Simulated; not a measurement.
# GaN: ideal shear of a crystal plane

The calculation used DFT r2SCAN, scalar-relativistic, plane waves, PAW. Cutoff 500 eV, Γ-centred 10×10×3 k-points, Gaussian smearing of 0.05 eV. No spin polarisation. Energies are free energies at this smearing, counted from the undisturbed cell; pressure is positive in compression.

Zero of the scan (relaxed at this level):

```
Ga N
1.0
    -3.18310    0.00000    0.00000
    -1.59155   -2.75664    0.00000
     0.00000    0.00000   10.36719
Ga N
4 4
Direct
  0.33333 0.33333 0.15581
  0.33333 0.33333 0.65581
  0.66667 0.66667 0.90581
  0.66667 0.66667 0.40581
  0.33333 0.33333 0.84419
  0.33333 0.33333 0.34419
  0.66667 0.66667 0.09419
  0.66667 0.66667 0.59419
```

The cut lies on the cell's a–b face, a (0 0 1) plane (indices in the standard cell, whose axes needn't be the Cartesian ones shown) of area 8.77 Å², between layers 1.95 Å apart. Vector c is tilted by f times 1·a + 1·b (length 5.513 Å) with the atoms' Cartesian places fixed: one unrelaxed fault a cell. The traction is dγ/du, the slope of γ against the slip u in Å.

| f | γ (mJ/m²) | traction (GPa) |
| --- | --- | --- |
| 0.0000 | 0 | 0.0 |
| 0.1667 | 1343 | 24.8 |
| 0.3333 | 2707 | 0.0 |
| 0.5000 | 2609 | 6.3 |
| 0.6667 | 3512 | 0.0 |
| 0.8333 | 1520 | -30.6 |

Task: Read off the first barrier and the stress needed to climb it, and compare with Frenkel's sinusoid.

Result: The first sampled maximum lies at f = 0.333, a slip of 1.84 Å, with γ ≈ 2707 mJ/m², which stands in for the unstable fault energy γ_us, and the steepest sampled slope before it is 24.8 GPa. A sinusoid γ = γ_us sin²(πu/λ) with its maximum there has λ = 3.68 Å and a largest slope πγ_us/λ = 23.1 GPa (1 mJ/m² per Å = 0.01 GPa). The stand-in is too high: a rotation axis of order three or more passes through this point, so the curvature is the same in every direction of the plane and the point is a peak of the γ-surface, which slip goes round.

Task: Is there a metastable fault on this line?

Result: The samples dip to a local minimum of 2609 mJ/m² at f = 0.500. It lies off the rotation axes, between two maxima that lie on them, so it is most likely the pass between two peaks of the γ-surface: a saddle for slip across the line, a better estimate of γ_us, and no metastable fault.

The cut is rigid; relaxing the faces lowers these energies and usually the stresses.

Cost: 6 runs of about 8.5 core-minutes in all, on Arm Neoverse V2 (shared hosts).